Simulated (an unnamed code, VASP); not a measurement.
**BAs: VASP beside the unnamed code**

Aim: how closely do two programs agree when they are given the same cell, functional and k mesh? The cell is taken from a series of runs on this material, whose earlier steps may have relaxed, scaled, displaced or heated it; both programs get it as it stands.

Method: plane waves, with VASP 6.6.1 beside it; LDA, in the unnamed code.

## (1) The starting structure

The structure is orthorhombic, space group Imm2 (No. 44). The conventional cell has a = 3.374 Å, b = 3.395 Å, c = 4.801 Å, α = 90.00°, β = 90.00°, γ = 90.00°. Nearest to B lie 4 As at 2.07 to 2.08 Å. Nearest to As lie 4 B at 2.07 to 2.08 Å. Farther neighbours are not listed.

## (2) the unnamed code: single point, LDA, pair 1

The unnamed code runs on its default PAW (the set named soft_2) files.

With cell and atoms fixed, the geometry can't cause a difference; cores, projectors, grids and the points listed under the comparison can.

Input file input.yaml:

```yaml
crystal:
  lattice:
    - [-1.6973691728, -2.4004424983, 1.6868551855]
    - [1.6973691728, -2.4004424983, 1.6868551855]
    - [0.0, 3.5e-09, 3.3737103661]
  atoms:
    - { symbol: B, position: [0.000249072, 0.000249072, -0.000249072] }
    - { symbol: As, position: [0.749750928, 0.749750928, 0.750249072] }
kpoints:
  mp_grid: { grid: [8, 8, 8] }
hamiltonian:
  xc: lda
scf:
  occupations: { method: fermi_dirac, width: 0.02 }
  n_extra_bands: 4
output:
  eigenvalues: true
  forces: true
  stress: true
```

Command:

```bash
$ dft run input.yaml --threads 8 --pin off --max-ram 18432MiB --backend cpu --events-out ev --progress --plain --runs-dir out
```

Numbers of over 12 decimals in the logs are rounded to 6 here.

The program printed:

```text
scf.n_extra_bands = 4 over 9 filled bands (N_el = 18.0): the run solves 13 bands
Engine: dft, aarch64-unknown-linux-gnu
Pseudopotentials: kind: paw
Pseudopotential: B, paw, valence charge 3, recommended cutoff 420 eV (normal), B.paw
Pseudopotential: As, paw, valence charge 15, recommended cutoff 420 eV (normal), As.paw
Functional definition: SPW92
  exchange = slater_x
  correlation = pw_c
Crystal: 2 atoms, lattice volume = 27.492 Å³
Basis set: ecut = 420 eV, 533 PW (Γ)
Bands: 13, of which v1, the nominal top of the filled ones, is band 9 counted from 1 (8 counted from 0)
Symmetry: 4 space group operations
Space group: Imm2 (ITA 44), of the structure as read, at distance tolerance 3.0e-5 Å
k-points: 95 of 512 (time reversal used)
Non-local potential: B, projectors of the file, l = 0: 2, l = 1: 2, l = 2: 1
Non-local potential: As, projectors of the file, l = 0: 2, l = 1: 2, l = 2: 3, l = 3: 1
PAW form: soft (Blöchl's): semilocal exchange-correlation on the pseudo side does not see the compensation charge
PAW frozen core: B, regenerated for the run's functional, and the local potential with it (the file was generated under x = pbe(κ = 0.804, μ = 0.219515), c = pbe(β = 0.066725))
PAW frozen core: As, regenerated for the run's functional, and the local potential with it (the file was generated under x = pbe(κ = 0.804, μ = 0.219515), c = pbe(β = 0.066725))
PAW one-centre angular grid: B, 110 points (default); XC on 64 Gauss nodes
PAW one-centre angular grid: As, 590 points (default); XC on 64 Gauss nodes
Initial density: superposition of atomic densities (neutral atoms: chi_scale 0, normalization atom), corrected by the library's trained network
Initial wavefunctions: pseudopotential atomic-orbital guess
Functional: x = slater, c = lda
SCF iter   1: F=—  HF=-4923.514314 eV  |F-HF|=—  |Δ(HF+E_count)|=         —  Δρ=7.10e-3  dr2=1.40e-2  ethr=1.77e-3  ⟨swp⟩=6.0  Hψ=6803  notcnv=0
preconditioner: auto → none  [insulator: Δε(μ)=1.100 eV  Ē_g=12.281 eV  σ=0.020 eV  W_gap=1.00  n_scr=8 (ndim 8)  ℏωp=20.0 eV  f_vac=0.001  D(μ)=0.00/eV (n_scr^D=0)  ε∞_Penn≈3.7]
SCF iter   2: F=—  HF=-4923.510016 eV  |F-HF|=—  |Δ(HF+E_count)|=   4.30e-3  Δρ=2.14e-3  dr2=7.54e-4  ethr=7.78e-5  ⟨swp⟩=2.0  Hψ=2416  notcnv=0
SCF iter   3: F=—  HF=-4923.509695 eV  |F-HF|=—  |Δ(HF+E_count)|=   3.21e-4  Δρ=1.04e-3  dr2=1.25e-4  ethr=4.19e-6  ⟨swp⟩=2.0  Hψ=2469  notcnv=0
SCF iter   4: F=—  HF=-4923.509673 eV  |F-HF|=—  |Δ(HF+E_count)|=   2.24e-5  Δρ=3.59e-4  dr2=1.38e-5  ethr=6.94e-7  ⟨swp⟩=1.0  Hψ=1235  notcnv=0
SCF iter   5: F=—  HF=-4923.509670 eV  |F-HF|=—  |Δ(HF+E_count)|=   2.79e-6  Δρ=5.70e-5  dr2=3.76e-7  ethr=7.65e-8  ⟨swp⟩=2.1  Hψ=2031  notcnv=0
SCF iter   6: F=-4923.509670 eV  HF=-4923.509670 eV  |F-HF|=2.10e-10  |Δ(HF+E_count)|=   5.50e-9  Δρ=4.28e-6  dr2=1.82e-9  ethr=5.56e-10  ⟨swp⟩=4.1  Hψ=3873  notcnv=0
SCF 1 converged in 6 iterations: F = -4923.509670 eV  dr2 = 1.82e-9
  greatest PAW one-centre occupation: 0.999 electrons in one spin orbital (limit 2), on the As atom at site 1 (counted from 0), in its partial waves of l = 2
SCF converged after 6 iterations
Free energy (F): -4923.509670 eV
Harris-Foulkes:  -4923.509670 eV  (|F-HF|=2.10e-10)
Internal energy: -4923.509670 eV  (E = F + TS)
E sigma→0 (E₀):  -4923.509670 eV
Fermi energy:    11.275185 eV
--- Per-component energies (eV) ---
  E_band       = -218.316285
  E_kinetic    = 152.237160
  E_local      = -1710.738641  (includes V_loc(G=0)·N_el)
  E_nonlocal   = -652.019227
  E_hartree    = 944.359527
  E_xc         = -110.920725
  E_vxc        = -117.713870  (∫ρ·V_xc dr)
  E_paw        = -1827.803900  (= ΣΔE_a)
  E_vpaw       = 221.198882  (= ΣTr[D̂ρ^β])
  E_aug_tail   = 0.000007  (compensation charges beyond the density's cutoff)
  E_ewald      = -1720.744935
  E_core_change = 2.121064  (= ΣΔE_core)
  E_smearing   = -0.000000  (= −TS)
  E_closure    = -0.000000  (closes the sum)
  Σ components = -4923.509670   (vs F -4923.509670, Δ=0.00e0)
--- Forces (eV/Å), atoms counted from 1 ---
  atom   1  B      0.00000000    -0.00000449     0.00000000
  atom   2  As     0.00000000     0.00000443    -0.00000000
  max |Σ_I F_I| component: 5.64e-8 eV/Å
--- Stress (GPa, compression-positive) ---
       -5.737504       0.000000       0.000000
        0.000000      -5.483170       0.000000
        0.000000       0.000000      -3.927201
  P = ⅓ Tr σ = -5.0493 GPa (-50.493 kbar)
--- Band table (eV; the first three rows and the last of 95) ---
  k-point 0: bands = [... 5 lower, -4.6100, 10.6825, 10.6906, 10.7358, 13.8896, 13.9533, 13.9870, 15.2435]
  k-point 1: bands = [... 5 lower, -4.3557, 8.7803, 10.2558, 10.2607, 13.9994, 14.4679, 14.5381, 16.5611]
  k-point 2: bands = [... 5 lower, -3.6158, 5.8326, 9.5471, 9.5549, 13.6547, 15.2783, 15.3217, 18.4577]
  k-point 94: bands = [... 5 lower, -0.5556, 2.3204, 6.6429, 6.7362, 12.0416, 12.2001, 21.8550, 21.8840]
```

Run time: 0.48 s. Hardware: 8 threads of Arm Neoverse V2, shared host; peak memory 0.34 GiB.

Reading the cycles: dr2 is the Hartree energy of the density residual (eV), the measure of convergence; HF is the Harris–Foulkes estimate of the energy, which meets the free energy F at convergence.

The run ends at a pressure of -5.05 GPa.

## (3) VASP: single point, LDA, pair 1

The same cell, functional (in two slightly different forms), mesh and smearing now go to VASP, with its own data sets.

Lines of VASP's logs that name or quote its potential files are left out.

Input file INCAR:

```
SYSTEM = BAs
PREC = Accurate
ENCUT = 500
EDIFF = 1E-06
NELM = 120
ISMEAR = -1
SIGMA = 0.02
LREAL = .FALSE.
ALGO = Normal
GGA = PW92
NBANDS = 10
LORBIT = 11
LWAVE = .FALSE.
LCHARG = .FALSE.
ISIF = 2
LASPH = .TRUE.
GGA_COMPAT = .FALSE.
EFERMI = MIDGAP
```

Input file POSCAR:

```
BAs
1.0
   -1.6973691728     -2.4004424983      1.6868551855
    1.6973691728     -2.4004424983      1.6868551855
    0.0000000000      0.0000000035      3.3737103661
B As
1 1
Direct
    0.0002490720      0.0002490720      0.9997509280
    0.7497509280      0.7497509280      0.7502490720
```

Input file KPOINTS:

```
Automatic mesh
0
Gamma
8 8 8
0 0 0
```

The projector-augmented-wave data sets are B and As (LDA family, release 64).

Command:

```bash
$ mpirun -np 1 vasp_std
```

The program printed:

```text
[banner, memory and clock lines left out]
running    1 mpi-ranks, on    1 nodes
 distrk:  each k-point on    1 cores,    1 groups
 distr:  one band on    1 cores,    1 groups

 POSCAR found type information on POSCAR B As
 POSCAR found :  2 types and       2 ions
|                                                                             |
|               ----> ADVICE to this user running VASP <----                  |
|                                                                             |
|     You enforced a specific xc type in the INCAR file but a different       |
|     [... a line on the potential file left out ...]
|     I HOPE YOU KNOW WHAT YOU ARE DOING!                                     |
|                                                                             |

 LDA part: xc-table for (Slater(with rela. corr.)+PW92), standard interpolation
 POSCAR, INCAR and KPOINTS ok, starting setup
 FFT: planning ... GRIDC
 FFT: planning ... GRID_SOFT
 FFT: planning ... GRID
 WAVECAR not read
 entering main loop
       N       E                     dE             d eps       ncg     rms          rms(c)
DAV:   1     0.102153300705E+02    0.10215E+02   -0.37579E+03  1900   0.680E+02
DAV:   2    -0.130207800070E+02   -0.23236E+02   -0.22453E+02  2660   0.105E+02
DAV:   3    -0.136171483674E+02   -0.59637E+00   -0.59507E+00  2300   0.168E+01
DAV:   4    -0.136188546729E+02   -0.17063E-02   -0.17062E-02  2300   0.982E-01
DAV:   5    -0.136188577243E+02   -0.30514E-05   -0.30514E-05  2232   0.415E-02    0.494E+00
DAV:   6    -0.130038626723E+02    0.61500E+00   -0.17141E+00  2050   0.564E+00    0.234E+00
DAV:   7    -0.129262467177E+02    0.77616E-01   -0.18704E-01  2320   0.233E+00    0.881E-01
DAV:   8    -0.129131792043E+02    0.13068E-01   -0.24265E-02  2144   0.863E-01    0.997E-02
DAV:   9    -0.129132023226E+02   -0.23118E-04   -0.72782E-04  2166   0.178E-01    0.558E-02
DAV:  10    -0.129132099241E+02   -0.76015E-05   -0.85913E-05  2082   0.560E-02    0.134E-02
DAV:  11    -0.129132113146E+02   -0.13905E-05   -0.15037E-06  2236   0.919E-03    0.120E-02
DAV:  12    -0.129132111566E+02    0.15793E-06   -0.79124E-07  1228   0.399E-03
   1 F= -.12913211E+02 E0= -.12913211E+02  d E =-.136340E-13
```

OUTCAR, selected parts (step 3):

```text
ion  position               nearest neighbor table
   1  0.000  0.000  1.000-   2 2.07   2 2.07   2 2.08   2 2.08
   2  0.750  0.750  0.750-   1 2.07   1 2.07   1 2.08   1 2.08

  LATTYP: Found a body centered orthorhombic cell.
 ALAT       =     3.3737103661
 B/A-ratio  =     1.0062328941
 C/A-ratio  =     1.4230282031

 Subroutine GETGRP returns: Found  4 space group operations
 (whereof  4 operations were pure point group operations)

The static configuration has the point symmetry C_2v.

 Found     95 irreducible k-points:

   k-points           NKPTS =     95   k-points in BZ     NKDIM =     95   number of bands    NBANDS=     10

   dimension x,y,z NGX =    28 NGY =   28 NGZ =   28
   dimension x,y,z NGXF=    56 NGYF=   56 NGZF=   56

   ENCUT  =  500.0 eV  36.75 Ry    6.06 a.u.   6.18  6.18  6.15*2*pi/ulx,y,z

   NELECT =       8.0000    total number of electrons

 k-points in reciprocal lattice and weights: Automatic mesh
   0.00000000  0.00000000  0.00000000       0.002
   0.12500000 -0.00000000 -0.00000000       0.008
   0.25000000 -0.00000000 -0.00000000       0.008
   0.37500000 -0.00000000 -0.00000000       0.008
   0.50000000 -0.00000000 -0.00000000       0.004
   0.12500000  0.12500000 -0.00000000       0.004
   0.25000000  0.12500000 -0.00000000       0.008
   0.37500000  0.12500000 -0.00000000       0.008
   0.50000000  0.12500000 -0.00000000       0.008
[...]
0.25000000  0.25000000  0.50000000       0.004
  -0.25000000  0.25000000  0.50000000       0.004

 average (electrostatic) potential at core
       1 -32.0614       2 -52.0932

 E-fermi :   6.6446

 k-point     1 :       0.0000    0.0000    0.0000
  band No.  band energies     occupation
      1      -9.2357      2.00000
      2       6.0407      2.00000
      3       6.0487      2.00000
      4       6.0940      2.00000
      5       9.2457      0.00000
      6       9.3096      0.00000
      7       9.3433      0.00000
      8      10.6464      0.00000
      9      15.3780      0.00000
    ...

 k-point     2 :       0.1250   -0.0000   -0.0000
  band No.  band energies     occupation
      1      -8.9839      2.00000
      2       4.0884      2.00000
      3       5.6145      2.00000
      4       5.6652      2.00000
      5       9.4050      0.00000
      6       9.8600      0.00000
      7       9.9069      0.00000
      8      11.8968      0.00000
      9      16.3056      0.00000
    ...

 k-point     3 :       0.2500   -0.0000   -0.0000
  band No.  band energies     occupation
      1      -8.2520      2.00000
      2       1.1464      2.00000
      3       4.9168      2.00000
      4       4.9672      2.00000
      5       9.0974      0.00000
      6      10.6446      0.00000
      7      10.6968      0.00000
      8      13.7988      0.00000
      9      17.1275      0.00000
    ...

  Total       -0.8687595     -0.8235438     -0.5558582      0.0000000      0.0000000     -0.0000000
  in kB      -50.6296313    -47.9945434    -32.3943435      0.0000000      0.0000000     -0.0000000
  external PRESSURE =     -43.6728394 kB  Pullay stress =       0.0000000 kB

  energy-cutoff  :      500.00
  volume of cell :       27.49
      direct lattice vectors                 reciprocal lattice vectors
    -1.697369173 -2.400442498  1.686855186    -0.294573513 -0.208294929  0.000000000
     1.697369173 -2.400442498  1.686855186     0.294573513 -0.208294929  0.000000000
     0.000000000  0.000000003  3.373710366     0.000000000  0.208294929  0.296409558

 POSITION                                       TOTAL-FORCE (eV/Angst)
 -----------------------------------------------------------------------------------
      0.00000     -0.00120      3.37371         0.000000     -0.001424      0.000000
      0.00000     -3.59947      5.06057         0.000000      0.001424     -0.000000
 -----------------------------------------------------------------------------------
    total drift:                                0.000000      0.000051      0.000000

  FREE ENERGIE OF THE ION-ELECTRON SYSTEM (eV)
  ---------------------------------------------------
  free  energy   TOTEN  =       -12.9132111566 eV

  energy  without entropy=      -12.9132111566  energy(sigma->0) =      -12.91321116

 total charge
# of ion       s       p       d       tot
------------------------------------------
    1        0.649   1.171   0.000   1.821
    2        1.179   1.668   0.085   2.932
--------------------------------------------------
tot          1.828   2.839   0.085   4.752

[... 3 further parts left out ...]
```

The run ends at a pressure of -4.37 GPa, with forces up to 0.0014 eV/Å.

## (4) Comparison

Known differences besides the potentials themselves: the data sets hold 18 valence electrons in the unnamed code (on its default PAW (the set named soft_2) files) and 8 in VASP; the cutoff is 420 eV in the unnamed code and 500 eV in VASP; VASP's log shows a relativistic correction to its local exchange, the unnamed code's none. Total energies have different zeros and are not compared.

Compared:

```tsv
quantity	unnamed code	VASP	difference
pressure (GPa)	-5.05	-4.37	-0.68
gap on the k mesh (eV)	1.105	1.101	+0.004
```

A gap on the mesh is an upper bound, since the band edges may lie between its points.

## (5) VASP: single point, LDA, pair 2

With cell and atoms fixed, the geometry can't cause a difference; cores, projectors, grids and the points listed under the comparison can. The cell compared in this pair holds 27.02 Å³, against 27.49 Å³ for the pair before.

INCAR is that of step 3.

Input file POSCAR:

```
BAs
1.0
   -1.6804799273     -2.3765574982      1.6914579343
    1.6804799273     -2.3765574982      1.6914579343
    0.0000000000      0.0000000036      3.3829158636
B As
1 1
Direct
    0.9997143331      0.9997143331      0.0002856669
    0.7502856669      0.7502856669      0.7497143331
```

KPOINTS is that of step 3.

Command:

```bash
$ mpirun -np 1 vasp_std
```

The program printed:

```text
[banner, memory and clock lines left out]
running    1 mpi-ranks, on    1 nodes
[...]
[... a notice as in an earlier step ...]

 LDA part: xc-table for (Slater(with rela. corr.)+PW92), standard interpolation
 POSCAR, INCAR and KPOINTS ok, starting setup
[...]
entering main loop
       N       E                     dE             d eps       ncg     rms          rms(c)
DAV:   1     0.106474523736E+02    0.10647E+02   -0.36937E+03  1900   0.677E+02
DAV:   2    -0.129857925244E+02   -0.23633E+02   -0.22604E+02  2650   0.105E+02
DAV:   3    -0.136627592127E+02   -0.67697E+00   -0.67566E+00  2298   0.176E+01
DAV:   4    -0.136646447979E+02   -0.18856E-02   -0.18855E-02  2296   0.104E+00
[...]
DAV:  10    -0.129225142147E+02   -0.71042E-05   -0.85605E-05  2098   0.559E-02    0.137E-02
DAV:  11    -0.129225156180E+02   -0.14033E-05   -0.15870E-06  2240   0.930E-03    0.125E-02
DAV:  12    -0.129225154583E+02    0.15963E-06   -0.77650E-07  1218   0.397E-03
   1 F= -.12922515E+02 E0= -.12922515E+02  d E =-.170008E-13
```

Hardware: 1 MPI rank of Intel Xeon Platinum 8488C (Sapphire Rapids), shared host.

From OUTCAR (step 5):

```text
  Total       -0.2174423     -0.2697537     -0.5481371      0.0000000     -0.0000000      0.0000000
  in kB      -12.8929328    -15.9946637    -32.5010133      0.0000000     -0.0000000      0.0000000
  external PRESSURE =     -20.4628699 kB  Pullay stress =       0.0000000 kB

 POSITION                                       TOTAL-FORCE (eV/Angst)
 -----------------------------------------------------------------------------------
      0.00000     -4.75176      3.38292         0.000000      0.001559     -0.000000
      0.00000     -3.56619      5.07437         0.000000     -0.001559      0.000000
 -----------------------------------------------------------------------------------
    total drift:                                0.000000     -0.000074      0.000000

  FREE ENERGIE OF THE ION-ELECTRON SYSTEM (eV)
  ---------------------------------------------------
  free  energy   TOTEN  =       -12.9225154583 eV

  energy  without entropy=      -12.9225154583  energy(sigma->0) =      -12.92251546

[... 1 part as in an earlier step ...]

[... 2 further parts left out ...]
[key lines of the parts left out:]
E-fermi :   6.8172
```

The run ends at a pressure of -2.05 GPa, with forces up to 0.0016 eV/Å.

## (6) the unnamed code: single point, LDA, pair 2

The same cell, functional (in two slightly different forms), mesh and smearing now go to the unnamed code, which takes its cutoff from its data sets.

The cell is taken from a series of runs on this material, whose earlier steps may have relaxed, scaled, displaced or heated it; both programs get it as it stands.

input.yaml, the sections that differ from step 2:

```yaml
crystal:
  lattice:
    - [-1.6804799273, -2.3765574982, 1.6914579343]
    - [1.6804799273, -2.3765574982, 1.6914579343]
    - [0.0, 3.6e-09, 3.3829158636]
  atoms:
    - { symbol: B, position: [-0.0002856669, -0.0002856669, 0.0002856669] }
    - { symbol: As, position: [0.7502856669, 0.7502856669, 0.7497143331] }
# kpoints, hamiltonian, scf, output: as in step 2
```

Command:

```bash
$ dft run input.yaml --threads 8 --pin off --max-ram 18432MiB --backend cpu --events-out ev --progress --plain --runs-dir out
```

The program printed:

```text
[...]
Crystal: 2 atoms, lattice volume = 27.021 Å³
Basis set: ecut = 420 eV, 531 PW (Γ)
Bands: 13, of which v1, the nominal top of the filled ones, is band 9 counted from 1 (8 counted from 0)
Symmetry: 4 space group operations
[...]
k-points: 95 of 512 (time reversal used)
[...]
--- Band table (eV; the first three rows and the last of 95) ---
  k-point 0: bands = [... 5 lower, -4.4917, 10.9421, 10.9924, 10.9980, 14.1978, 14.2230, 14.2991, 15.7377]
  k-point 1: bands = [... 5 lower, -4.2360, 8.9839, 10.5455, 10.5531, 14.3848, 14.7947, 14.8697, 16.9616]
  k-point 2: bands = [... 5 lower, -3.4922, 6.0062, 9.8379, 9.8440, 14.0935, 15.6068, 15.6538, 18.8386]
  k-point 94: bands = [... 5 lower, -0.3138, 2.5342, 6.8024, 6.9023, 12.2455, 12.4113, 22.2985, 22.3314]
[key lines of the parts left out:]
SCF converged after 6 iterations
Free energy (F): -4923.521167 eV
Fermi energy:    11.537808 eV
P = ⅓ Tr σ = -2.7889 GPa (-27.889 kbar)
```

Run time: 0.48 s. Hardware: 8 threads of Arm Neoverse V2, shared host; peak memory 0.34 GiB.

The run ends at a pressure of -2.79 GPa.

(Part 1 of 2 ends here.)

[Lines on the potential files, build, host, timing and source positions are cut from VASP's logs without a mark.]

[Logs are printed without paths, hosts, clocks, repeated set-up lines and the standing remarks that a program may print on its own settings, such as how far it seeks lower states.]

[Hosts, paths, dates, database ids (printed as entryN), source tags and the programs' standing remarks are cut or masked in the printed files.]

[VASP runs that did not converge can be left out without a line of their own.]
